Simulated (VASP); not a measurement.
# GaAs (P6_3mc) in VASP: a series of runs, part 2 of 2

VASP 6.6.1.

## 4. Single point, PBEsol

Contents of INCAR:

```
ALGO = Normal
EDIFF = 1E-6
ENCUT = 520
GGA = PS
ISIF = 2
ISMEAR = 0
LASPH = True
LCHARG = False
LREAL = False
LWAVE = False
NBANDS = 26
NELM = 60
PREC = Accurate
SIGMA = 0.1
```

Contents of KPOINTS:

```
k-points
0
Gamma
  12 12 6
```

Contents of POSCAR:

```
GaAs
1.0
    3.9935904400      0.0000000000      0.0000000000
   -1.9967952200      3.4585507800      0.0000000000
    0.0000000000      0.0000000000      6.5861091900
Ga As
2 2
Direct
    0.3333333300      0.6666666700      0.9999841000
    0.6666666700      0.3333333300      0.4999841000
    0.3333333300      0.6666666700      0.3740159000
    0.6666666700      0.3333333300      0.8740159000
```

Potentials or basis: VASP PAW PBE potentials, release 64 (Ga_d, As).

Started as:

```
$ cat potpaw_PBE.64/Ga_d/POTCAR potpaw_PBE.64/As/POTCAR > POTCAR
$ mpirun -np 1 vasp_std > vasp.out
```

OUTCAR:

```text
EDIFF = 1E-6
   ENCUT = 520
   GGA = PS
   ISIF = 2
   ISMEAR = 0
   LASPH = True
   LREAL = False
   NELM = 60
   PREC = Accurate

 ion  position               nearest neighbor table
   1  0.333  0.667  1.000-   4 2.45   4 2.45   4 2.45   3 2.46
   2  0.667  0.333  0.500-   3 2.45   3 2.45   3 2.45   4 2.46
   3  0.333  0.667  0.374-   2 2.45   2 2.45   2 2.45   1 2.46
   4  0.667  0.333  0.874-   1 2.45   1 2.45   1 2.45   2 2.46

  LATTYP: Found a hexagonal cell.
 ALAT       =     3.9935904400
 C/A-ratio  =     1.6491699109

  Lattice vectors:

 A1 = (   3.9935904400,   0.0000000000,   0.0000000000)
 A2 = (  -1.9967952200,   3.4585507800,   0.0000000000)
 A3 = (   0.0000000000,   0.0000000000,   6.5861091900)

Analysis of symmetry for initial positions (statically):
=====================================================================
 Subroutine PRICEL returns:
 Original cell was already a primitive cell.

 Routine SETGRP: Setting up the symmetry group for a
 hexagonal supercell.

 Subroutine GETGRP returns: Found 12 space group operations
 (whereof  6 operations were pure point group operations)
 out of a pool of 24 trial point group operations.

The static configuration has the point symmetry C_3v.
 The point group associated with its full space group is C_6v.

Analysis of symmetry for dynamics (positions and initial velocities):
=====================================================================
 Subroutine PRICEL returns:
 Original cell was already a primitive cell.

 Routine SETGRP: Setting up the symmetry group for a
 hexagonal supercell.

 Subroutine GETGRP returns: Found 12 space group operations
 (whereof  6 operations were pure point group operations)
 out of a pool of 24 trial point group operations.

The dynamic configuration has the point symmetry C_3v.
 The point group associated with its full space group is C_6v.

 Subroutine INISYM returns: Found 12 space group operations
[... 121 lines left out ...]
     AMIX_MAG =   1.60;   BMIX_MAG =  1.00
  volume/ion in A,a.u.               =      22.74       153.47
  Fermi-wavevector in a.u.,A,eV,Ry     =   1.201933  2.271323 19.655549  1.444642
  Thomas-Fermi vector in A             =   2.337728
   LORBIT       =      0    0 simple, 1 ext, 2 COOP (PROOUT), +10 PAW based schemes
   GGA     = PS    functional components
   LHFCALC =     F    Hartree Fock is set to
   AEXX    =    0.0000 exact exchange contribution
   IVDW    =     0    specifies the selected vdW correction
   LEPSILON=     F    determine dielectric tensor
   LRPA    =     F    only Hartree local field effects (RPA)
 non-spin polarized calculation
 Gauss-broadening in eV      SIGMA  =   0.10
  energy-cutoff  :      520.00
  volume of cell :       90.97
 maximum number of plane-waves:      2481
 NGX is ok and might be reduce to    30
   NGX = 15   NGY = 15   NGZ = 25

 number of electron      35.9999964 magnetization

 Free energy of the ion-electron system (eV)
  ---------------------------------------------------
  ext. energy  EPLUGINS =         0.00000000
  ---------------------------------------------------
  free energy    TOTEN  =       -18.14155823 eV

  energy without entropy =      -18.14155548  energy(sigma->0) =      -18.14155685

 E-fermi :   4.0530     XC(G=0):  -9.7369

 val. band max:        3.8399488350   @ k =   0.0000   0.0000   0.0000
 cond. band min:       4.2503693266   @ k =   0.0000   0.0000   0.0000
 fundamental gap:      0.4104204916
 Fermi energy:         4.0529922432

 k-point     1 :       0.0000    0.0000    0.0000
  band No.  band energies     occupation
      1     -11.1053      2.00000
      2     -11.0265      2.00000
      3     -11.0235      2.00000
      4     -11.0235      2.00000
      5     -11.0112      2.00000
      6     -11.0112      2.00000
[... 685 lines left out ...]
     25      11.2417      0.00000
     26      12.0522      0.00000

 [... further k-points ...]

------------------------ aborting loop because EDIFF is reached ----------------------------------------

  FORCE on cell =-STRESS in cart. coord.  units (eV):
  Direction    XX          YY          ZZ          XY          YZ          ZX
  --------------------------------------------------------------------------------------
  -------------------------------------------------------------------------------------
  Total       -0.0741999     -0.0741999     -0.1081624      0.0000000      0.0000000      0.0000000
  in kB       -1.3068546     -1.3068546     -1.9050236      0.0000000      0.0000000      0.0000000
  external PRESSURE =      -1.5062443 kB  Pullay stress =       0.0000000 kB

 VOLUME and BASIS-vectors are now :
 -----------------------------------------------------------------------------
  energy-cutoff  :      520.00
  volume of cell :       90.97
      direct lattice vectors                 reciprocal lattice vectors
     3.993590440  0.000000000  0.000000000     0.250401240  0.144569223  0.000000000
    -1.996795220  3.458550780  0.000000000     0.000000000  0.289138447  0.000000000
     0.000000000  0.000000000  6.586109190     0.000000000  0.000000000  0.151834713

 POSITION                                       TOTAL-FORCE (eV/Angst)
 -----------------------------------------------------------------------------------
     -0.00000      2.30570      6.58600         0.000000      0.000000      0.005217
      1.99680      1.15285      3.29295        -0.000000      0.000000      0.005217
     -0.00000      2.30570      2.46331         0.000000     -0.000000     -0.005217
      1.99680      1.15285      5.75636        -0.000000      0.000000     -0.005217
 -----------------------------------------------------------------------------------
    total drift:                               -0.000008      0.000005     -0.000060

  FREE ENERGIE OF THE ION-ELECTRON SYSTEM (eV)
  ---------------------------------------------------
  free  energy   TOTEN  =       -18.1415582269 eV

  energy  without entropy=      -18.1415554756  energy(sigma->0) =      -18.14155685
```

stdout:

```text
POSCAR found type information on POSCAR GaAs
 POSCAR found :  2 types and       4 ions
 scaLAPACK will be used
 -----------------------------------------------------------------------------
|                                                                             |
|                                                                             |
|     You enforced a specific xc type in the INCAR file but a different       |
|     I HOPE YOU KNOW WHAT YOU ARE DOING!                                     |
|                                                                             |
 -----------------------------------------------------------------------------

 LDA part: xc-table for (Slater+PW92), standard interpolation
 POSCAR, INCAR and KPOINTS ok, starting setup
 FFT: planning ... GRIDC
 FFT: planning ... GRID_SOFT
 FFT: planning ... GRID
 WAVECAR not read
 entering main loop
```

Wall time 66 s (1 thread of Intel Xeon 6975P-C (Granite Rapids), shared host); peak memory 0.29 GiB.

Results:

```
Free energy            : -18.1416 eV
Pressure               : -0.2 GPa
Largest force          : 0.005 eV/Å
Band gap on the k mesh : 0.41 eV, direct
```

Forces in eV/Å, atoms in the order of the input:
```
Ga   0.000  0.000  0.005
Ga   0.000  0.000  0.005
As   0.000  0.000 -0.005
As   0.000  0.000 -0.005
```

Caveat: the PAW data sets were made with another functional, which shifts forces and pressure a little. PBEsol gaps usually lie below the measured ones, often by a third to a half.

## 5. Relaxation of cell and atoms, PBEsol

Contents of INCAR:

```
ALGO = Normal
EDIFF = 1E-7
EDIFFG = -0.005
ENCUT = 580
GGA = PS
IBRION = 2
ISIF = 3
ISMEAR = 0
LASPH = True
LCHARG = False
LREAL = False
LWAVE = False
NELM = 60
NSW = 90
PREC = Accurate
SIGMA = 0.1
```

KPOINTS is that of step 4.

POSCAR is that of step 4.

Potentials or basis: VASP PAW PBE potentials, release 64 (Ga, As).

Started as:

```
$ cat potpaw_PBE.64/Ga/POTCAR potpaw_PBE.64/As/POTCAR > POTCAR
$ mpirun -np 1 vasp_std > vasp.out
```

Wall time 73 s (1 thread of Intel Xeon 6975P-C (Granite Rapids), shared host); peak memory 0.3 GiB.

The run converged. Its results:

```
Free energy                            : -18.1174 eV
Relaxed volume                         : 22.93 Å³/atom
Relaxed cell                           : a = 4.005 Å, b = 4.005 Å, c = 6.602 Å, α = 90.00°, β = 90.00°, γ = 120.00°
Space group after relaxing (to 0.05 Å) : P6_3mc (No. 186)
Energy gained by relaxing              : 0.3 meV/atom
Ionic steps                            : 3
Pressure after relaxing                : 0.0 GPa
Band gap on the k mesh                 : 0.41 eV, direct
```

Forces in eV/Å, atoms in the order of the input:
```
Ga   0.000  0.000 -0.003
Ga   0.000  0.000 -0.003
As   0.000  0.000  0.003
As   0.000  0.000  0.003
```

Step by step:
```
step  energy change (eV)  largest force (eV/Å)  pressure (GPa)  volume (Å³)
   1              0.0000                0.0095            0.59        90.97
   2             -0.0011                0.0082           -0.27        92.07
   3             -0.0014                0.0026            0.01        91.71
```

Final structure:
```
Ga As
1.0
     4.00502    0.00000    0.00000
    -2.00251    3.46845    0.00000
     0.00000    0.00000    6.60218
Ga As
2 2
Cartesian
  0.0000 2.3123 0.0002
  2.0025 1.1561 3.3013
  0.0000 2.3123 2.4690
  2.0025 1.1561 5.7701
```

Levels at points of the mesh, in eV from the valence-band top:
```tsv
k point	band 6	band 7	band 8	band 9	band 10	band 11
(0.00, 0.00, 0.00)	-0.19	0.00	0.00	0.41	0.65	3.47
(0.50, 0.00, 0.00)	-2.70	-2.43	-1.21	1.25	2.24	3.72
(0.00, 0.00, 0.50)	-0.71	-0.71	-0.71	1.38	1.38	4.28
(0.50, 0.00, 0.50)	-2.20	-2.08	-2.08	1.22	1.22	2.86
```

Caveat: the PAW data sets were made with another functional, which shifts forces and pressure a little. A k mesh can miss the band edges.

## 6. The runs side by side

```csv
task,potentials or basis,cell,k mesh,cutoff (eV),mesh quality,gap on the mesh (eV),pressure (GPa),relaxed volume (Å³/atom)
relaxation of cell and atoms,"VASP PAW PBE potentials, release 64 (Ga_d, As)",relaxed,6 × 6 × 2,600,coarse,0.45,0.0,22.66
single point,"VASP PAW PBE potentials, release 64 (Ga_d, As)",as given,12 × 12 × 6,520,not flagged,0.41,-0.2,-
relaxation of cell and atoms,"VASP PAW PBE potentials, release 64 (Ga, As)",relaxed,12 × 12 × 6,580,not flagged,0.41,0.0,22.93
```

Alike in all rows: level PBEsol; no spin polarisation; smearing gaussian 0.1 eV.

Caveats: some runs use coarse meshes; the PAW data sets were made with another functional, which shifts forces and pressure a little.

Total energies depend on the potentials used, so only differences within one code and one set of settings carry meaning.
